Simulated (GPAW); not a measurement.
GaP:

```
Ga P
1.0
     0.00000    2.72525    2.72525
     2.72525    0.00000    2.72525
     2.72525    2.72525    0.00000
Ga P
1 1
Direct
  0.00000 0.00000 0.00000
  0.75000 0.75000 0.75000
```

- Program: GPAW 26.7.0
- Task: relaxation of cell and atoms
- Functional: BLYP
- Potentials or basis: PAW data sets generated in the run's folder for this functional
- Cutoff: 600 eV
- Basis: pw
- k mesh: 8 × 8 × 8
- Occupations: fermi-dirac, width 0.05 eV
- Spin: no spin polarisation

At the start: pressure 8.1 GPa; volume 20.24 Å³/atom.

Problem. How do energy, volume and symmetry change on relaxing?

Solution. Over 4 steps the energy falls by 46.8 meV/atom and the volume is 22.25 Å³/atom (+10.0 %); space group F-43m (No. 216, to 0.05 Å).

Step by step:
| step | energy change (eV) | largest force (eV/Å) | pressure (GPa) | volume (Å³) |
| --- | --- | --- | --- | --- |
| 1 | 0.0000 | 0.0000 | 8.05 | 40.48 |
| 2 | -0.0388 | 0.0000 | 5.90 | 41.37 |
| 3 | -0.0929 | 0.0000 | 0.60 | 44.16 |
| 4 | -0.0936 | 0.0000 | 0.06 | 44.51 |

Final structure:
```xyz
2
Lattice="0.0000 2.8128 2.8128 2.8128 0.0000 2.8128 2.8128 2.8128 0.0000" Properties=species:S:1:pos:R:3 pbc="T T T"
Ga    0.0000    0.0000    0.0000
P     4.2192    4.2192    4.2192
```

Caveat: the data sets keep Ga 3d, Li 1s and Be 1s frozen, and some such compounds lay over 1.5 % in volume off other programs; the real-space grid changes only in steps as the cell moves.

Timing: the BLYP cell relaxation behind this (2 atoms in its input) took 40 s of wall time on one thread of Arm Neoverse V1. The host was shared, so the time is rough.
